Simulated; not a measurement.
MgRh:

```xyz
2
Lattice="3.0992 0.0000 0.0000 0.0000 3.0992 0.0000 0.0000 0.0000 3.0992" Properties=species:S:1:pos:R:3 pbc="T T T"
Rh    1.5496    1.5496    1.5496
Mg    0.0000    0.0000    0.0000
```

```yaml
Program: an electronic-structure code
Task: single point
Functional: PBE
Potentials_or_basis: built-in PAW
Cutoff: "420 eV (not typed: the program's choice for these potentials)"
k_mesh: 9 × 9 × 9
Occupations: fermi-dirac, width 0.05 eV
Spin: no spin polarisation
```

On this cell: pressure 2.6 GPa; largest force zero by symmetry; band gap on the k mesh none (metal or under the smearing width).

The same run follows on a disturbed copy (atoms moved at random, drawn with an rms of 0.05 Å):

```xyz
2
Lattice="3.0992 0.0000 0.0000 0.0000 3.0992 0.0000 0.0000 0.0000 3.0992" Properties=species:S:1:pos:R:3 pbc="T T T"
Rh    1.5267    1.6441    1.5722
Mg    0.0273    0.0570   -0.0002
```

Question: What changes?

Answer: The energy (extrapolated to zero smearing) moves by +6.4 meV/atom; pressure 2.8 GPa; largest force 0.385 eV/Å; band gap on the k mesh none (metal or under the smearing width).

Forces in eV/Å, atoms in the order of the input:
```
Rh   0.289 -0.217 -0.132
Mg  -0.289  0.217  0.132
```

Stress tensor (GPa, compression positive):
```
 2.73 -0.17 -0.11
-0.17  2.79  0.08
-0.11  0.08  2.84
```

Time and hardware: of two timed runs behind this (PBE single point; inputs of 2 atoms), the shorter needed 0.93 s of wall time and the longer 7.9 s, on 2 threads of Arm Neoverse V1. Launch command: `dft run input.yaml --threads 2 --pin off --max-ram 5120MiB --backend cpu --events-out ev --progress --plain --runs-dir out`. The hosts were shared, so the times are rough. The program was a development build.
